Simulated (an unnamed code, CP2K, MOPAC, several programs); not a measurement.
Energy against volume for a 9-atom cell of Cs2ZrF6 started from a crystallographic database, at fixed shape and fractional coordinates, computed by several methods (PBE and r2SCAN, where shown, with plane waves in the unnamed code); the cell shown is that of r2SCAN. With free coordinates or axes held, a curve is too stiff, and on another method's shape its minimum isn't the method's own volume. Space group P-3m1 (No. 164), trigonal; a = 6.399 Å, c = 4.974 Å in the conventional setting, 19.60 Å³ an atom. Around Cs lie 12 F at 3.10–3.29 Å; around Zr lie 6 F at 2.02 Å; around F lie 1 Zr at 2.02 Å and 4 Cs at 3.10–3.29 Å. The values are computed, spin-unpolarised, and not measurements. Energies count from each curve's lowest point; fits are third-order Birch-Murnaghan.

```
Cs Zr F
1.0
     6.39924    0.00000    0.00000
    -3.19962    5.54191    0.00000
     0.00000    0.00000    4.97367
Cs Zr F
2 1 6
Direct
  0.33333 0.66667 0.69816
  0.66667 0.33333 0.30184
  0.00000 0.00000 0.00000
  0.15210 0.84790 0.22320
  0.15210 0.30421 0.22320
  0.69579 0.84790 0.22320
  0.84790 0.15210 0.77680
  0.30421 0.15210 0.77680
  0.84790 0.69579 0.77680
```

PM7 (MOPAC), on the shape of the cell shown, as a cluster of 72 atoms at the zone centre:
```tsv
V (Å³/atom)	E (meV/atom)
17.247	38.69
18.423	0.00
19.598	0.71
20.774	28.23
21.950	63.18
```
The points scatter about the fit by more than 0.3 meV an atom, so no fit is quoted.

Q: PBE/SZV (CP2K), on the shape of the cell shown, gives
```tsv
V (Å³/atom)	E (meV/atom)
17.247	199.20
18.423	84.42
19.598	23.30
20.774	0.00
21.950	5.42
```
What equilibrium volume and bulk modulus follow?

A: V₀ = 21.10 Å³ an atom and B₀ = 63 GPa.

light PBE (260 eV and a coarse mesh), on the shape of the cell shown:
```tsv
V (Å³/atom)	E (meV/atom)
18.031	5.72
18.815	35.70
19.598	13.08
20.382	0.00
21.166	15.42
21.950	22.23
```
The points scatter about the fit by more than 0.3 meV an atom, since at so low a cutoff the number of plane waves jumps with the volume, so no fit is quoted.

r2SCAN, on the shape of its own relaxed cell:
```tsv
V (Å³/atom)	E (meV/atom)
18.423	17.18
19.011	4.10
19.598	0.00
20.186	3.49
20.774	13.41
```
V₀ = 19.61 Å³ an atom and B₀ = 69 GPa.

Q: PBE, on the shape of its own relaxed cell, gives
```
V (Å³/atom)  E (meV/atom)
     19.843         15.33
     20.477          3.64
     21.110          0.00
     21.743          3.21
     22.377         12.17
```
What equilibrium volume and bulk modulus follow?

A: V₀ = 21.11 Å³ an atom and B₀ = 57 GPa.

Wall time of the runs, where recorded: PBE single point in the unnamed code (11 runs, 9 atoms), 0.93 to 4.7 s each on 2 threads; r2SCAN single point in the unnamed code (5 runs, 9 atoms), 9.3 to 11 s each on 2 threads. They ran on Arm Neoverse V2. The times give a sense of scale, and aren't a controlled comparison. The hosts were shared with other jobs. The unnamed code was a development build.
